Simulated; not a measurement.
**Two inputs for ZnSeO3**

Cell: a computed structure from the Materials Project (it need not be an observed phase), atoms as given.

```cif
data_ZnSeO3
_symmetry_space_group_name_H-M 'Pnma'
_symmetry_Int_Tables_number 62
_cell_length_a 6.0040
_cell_length_b 7.8105
_cell_length_c 5.1358
_cell_angle_alpha 90.000
_cell_angle_beta 90.000
_cell_angle_gamma 90.000
loop_
_atom_site_label
_atom_site_type_symbol
_atom_site_symmetry_multiplicity
_atom_site_Wyckoff_symbol
_atom_site_fract_x
_atom_site_fract_y
_atom_site_fract_z
Zn Zn 4 b 0.0000 0.5000 0.5000
Se Se 4 c 0.9716 0.7500 0.0153
O9 O 8 d 0.1889 0.4219 0.8664
O17 O 4 c 0.0783 0.2500 0.3199
```

One atom of each set is listed.

Reference run. Method: Kohn–Sham DFT, PBE, plane waves and PAW, scalar-relativistic, 420 eV cutoff, Γ-centred 4×3×4 k-points, Fermi–Dirac smearing 0.02 eV.

Task: The input is changed as follows: `scf.lower_state_search`: not typed → light; `kpoints.mp_grid.grid`: [4, 3, 4] → [5, 4, 5]. What happens to V_zz (10²¹ V/m²) and η?

Result: 

| site | V_zz reference | η reference | V_zz changed | η changed |
| --- | --- | --- | --- | --- |
| Zn | -4.13 | 0.57 | -4.13 | 0.57 |
| Se | -32.8 | 0.11 | -32.8 | 0.11 |
| O9 | 12.50 | 0.71 | 12.50 | 0.71 |
| O17 | 13.16 | 0.68 | 13.16 | 0.68 |

All printed values agree. SCF iterations: 7 and 7.

Of two timed runs behind this (inputs of 20 atoms), the shorter took 54 s of wall time and the longer 81 s, on one thread of Arm Neoverse V1. Launch command: `dft run input.yaml --threads 1 --pin off --max-ram 2560MiB --backend cpu --events-out ev --progress --plain --runs-dir out`. The hosts were shared, so the times are rough. The program was a development build.
